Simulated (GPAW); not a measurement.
AlCo: relaxation of cell and atoms with PBEsol+D4

Crystal: AlCo.

```
Co Al
1.0
     2.81940    0.00000    0.00000
     0.00000    2.81940    0.00000
     0.00000    0.00000    2.81940
Co Al
1 1
Cartesian
  1.4097 1.4097 1.4097
  0.0000 0.0000 0.0000
```

The cell is a database's computed one.

```json
{
 "Program": "GPAW 26.7.0",
 "Task": "relaxation of cell and atoms",
 "Functional": "PBEsol",
 "Dispersion": "D4",
 "Potentials or basis": "PAW data sets generated in the run's folder for this functional",
 "Cutoff": "600 eV",
 "Basis": "pw",
 "k mesh": "9 × 9 × 9",
 "Occupations": "fermi-dirac, width 0.05 eV",
 "Spin": "collinear spin, ferromagnetic start",
 "Starting moments": "[2.0, 0.0] μB",
 "Maxiter": "150",
 "Optimizer": "BFGS",
 "Fmax": "0.02 eV/Å",
 "Max steps": "60",
 "Convergence": "density=1e-05 forces=0.0001"
}
```

The relaxed volume is 11.10 Å³/atom, the relaxed cell is a = 2.811 Å, b = 2.811 Å, c = 2.811 Å, α = 90.00°, β = 90.00°, γ = 90.00° and the space group after relaxing (to 0.05 Å) is Pm-3m (No. 221). The energy gained by relaxing is 0.2 meV/atom and the ionic steps are 3. The pressure after relaxing is 0.0 GPa and the band gap on the k mesh is none (metal or under the smearing width). The net moment is 0.00 μB per cell and the dispersion energy per atom is -0.263 eV.

The path:
```csv
step,energy change (eV),largest force (eV/Å),pressure (GPa),volume (Å³)
1,0.0000,0.0000,-1.90,22.41
2,-0.0004,0.0000,-1.33,22.35
3,-0.0004,0.0000,0.01,22.20
```

Final structure:
```xyz
2
Lattice="2.8105 0.0000 0.0000 0.0000 2.8105 0.0000 0.0000 0.0000 2.8105" Properties=species:S:1:pos:R:3 pbc="T T T"
Co    1.4053    1.4053    1.4053
Al    0.0000    0.0000    0.0000
```

Levels at points of the mesh, in eV from the Fermi level:
Spin up:
| k point | band 2 | band 3 | band 4 | band 5 | band 6 | band 7 | band 8 | band 9 | band 10 | band 11 |
| --- | --- | --- | --- | --- | --- | --- | --- | --- | --- | --- |
| (0.00, 0.00, 0.00) | -3.18 | -3.18 | -0.84 | -0.84 | -0.84 | 6.16 | 6.16 | 6.16 | 8.94 | 8.94 |
Spin down:
| k point | band 4 | band 5 | band 6 | band 7 | band 8 | band 9 |
| --- | --- | --- | --- | --- | --- | --- |
| (0.00, 0.00, 0.00) | -0.84 | -0.84 | -0.84 | 6.16 | 6.16 | 6.16 |

Run time: 49 s on 1 thread of Arm Neoverse V1, on a shared host, peak memory 0.19 GiB.

Caveat: each step starts from the last one's moments, so a moment once lost doesn't come back; the starting moments collapsed, and a magnetic state may lie lower; the real-space grid changes only in steps as the cell moves; pairwise dispersion overbinds metals, which lowers pressure and volume.
